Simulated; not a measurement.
A crystal relaxed with r2SCAN in a plane-wave code has space group P-43m (No. 215) and a = 5.581 Å.

```csv
atom,site,x,y,z
V,1a,0.0000,0.0000,0.0000
Xx,3d,0.0000,0.5000,0.0000
Se,4e,0.2428,0.2428,0.2428
```

With r2SCAN the valence top lies at R and the conduction bottom at X, 0.99 eV higher; the smallest vertical gap, at R–M (0.67 of the way from R), is 1.34 eV. With HSE06 the valence top lies at R and the conduction bottom at X, 1.73 eV higher; the smallest vertical gap, at M, is 2.01 eV. With PBE the valence top lies at R and the conduction bottom at X, 0.84 eV higher; the smallest vertical gap, at R–M (0.67 of the way from R), is 1.20 eV. Meshes: r2SCAN 6×6×6, HSE06 4×4×4, PBE 6×6×6. r2SCAN's ε∞ is 7.8 in all directions.

Question: Which element is Xx?
A. Ag
B. Li
C. Cu
D. Au

Answer: C. Xx is Cu: VCu3Se4 (P-43m) from a database structure. Around V lie 4 Se at 2.35 Å; around Cu lie 4 Se at 2.39 Å; around Se lie 1 V at 2.35 Å and 3 Cu at 2.39 Å.

(Simulation; spin polarisation is off.)

Spin-orbit coupling is left out.

The meshes of the hybrids are coarse, so their gaps aren't converged to the digits shown.

Timing: 7 timed runs behind this (inputs of 8 atoms) took 19 s to 4 min of wall time each (median 35 s), on 4 threads of Arm Neoverse V1. Of these: PBE relaxation, 19 s; PBE band structure, 23 s; r2SCAN relaxation, 35 s; HSE06 single point, 4 min. This isn't a like-for-like benchmark. The hosts were shared with other jobs. The program was a development build.
